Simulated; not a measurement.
**Calculated gradients around a point defect for TlCl with a Tl vacancy**

Defect: a Tl vacancy, cell charge -1, 23 atoms; a supercell of TlCl (space group Cmcm) built from a computed structure from the Materials Project (it need not be an observed phase), with all atoms left at the host's positions.

Space group Amm2 (No. 38); a = 9.4341, b = 12.8141, c = 12.2220 Å.

```csv
site,Wyckoff,site symmetry,x,y,z
Tl1,2a,mm2,0.0000,0.5000,0.2202
Tl2,4e,m..,0.5000,0.6667,0.7202
Tl3,4d,m..,0.0000,0.6667,0.7202
Tl6,4c,.m.,0.7500,0.5000,0.4465
Tl8,8f,1,0.7500,0.6667,0.9465
Cl12,4c,.m.,0.7500,0.5000,0.6898
Cl14,8f,1,0.7500,0.6667,0.1898
Cl18,2b,mm2,0.5000,0.5000,0.9768
Cl19,2a,mm2,0.0000,0.5000,0.9768
Cl20,4e,m..,0.5000,0.6667,0.4768
Cl21,4d,m..,0.0000,0.6667,0.4768
```

One atom of each set is listed; the run and its k-mesh use a cell of 23 atoms with edges of 8.85, 12.22, 9.43 Å.

The vacancy sits at fractional position (0.5000, 0.5000, 0.2202).

Method: Kohn–Sham DFT, PBE, plane waves and PAW, scalar-relativistic, 420 eV cutoff, Γ-centred 3×3×2 k-points, Fermi–Dirac smearing 0.01 eV, cell charge -1.

C_Q = eQV_zz/h, which is 24.18 MHz for Q = 1 b and V_zz = 10²¹ V/m²; η = (V_xx − V_yy)/V_zz.

Moments used: Q(35Cl) = -81.12 mb. A dash for C_Q marks nuclei without such a moment.

(1) List the sites by distance from the defect with their parameters.

## Answers

(1) The run is not spin-polarised.

```tsv
site	atoms alike	distance (Å)	V_zz (10²¹ V/m²)	η	C_Q (MHz)
Cl18	1	2.97	-5.32	0.25	10.4
Cl14	4	3.20	-2.83	0.19	5.55
Tl6	2	3.63	-3.68	0.96	–
Cl20	2	3.79	-1.21	0.77	2.38
Tl2	2	4.27	4.26	0.95	–
Tl8	4	4.62	5.28	1.00	–
Tl1	1	4.72	3.02	0.18	–
Cl19	1	5.58	-0.58	0.11	1.14
Cl21	2	6.05	-0.66	0.44	1.30
Cl12	2	6.21	0.60	0.73	-1.17
Tl3	2	6.36	3.74	0.31	–
```

In the pure host the sites of Cl and Tl aren't cubic and carry a gradient already, which isn't given here, so their values aren't the defect's effect alone.

The defect repeats with the cell of 23 atoms, so it feels its images. Tl1, Cl19, Cl21, Cl12 and Tl3 lie about as near to a second image as to the first, so V_zz and η there (zeros too) aren't those beside a lone defect. A uniform background compensates the cell's charge. Spin–orbit coupling is left out, which by the program's warning shifts gradients at and beside Tl by some per cent, and by up to a factor of two. The neighbours have not yet relaxed around the defect (largest force 0.27 eV/Å), so a real crystal will differ. Where η is near 1 the sign of V_zz means little.

The run behind this (23 atoms in its input) needed 1.9 min of wall time on one thread of Arm Neoverse V2. Command: `dft run input.yaml --threads 1 --pin off --max-ram 3072MiB --backend cpu --events-out ev --progress --plain --runs-dir out`. The machine was shared, and the program was a development build.
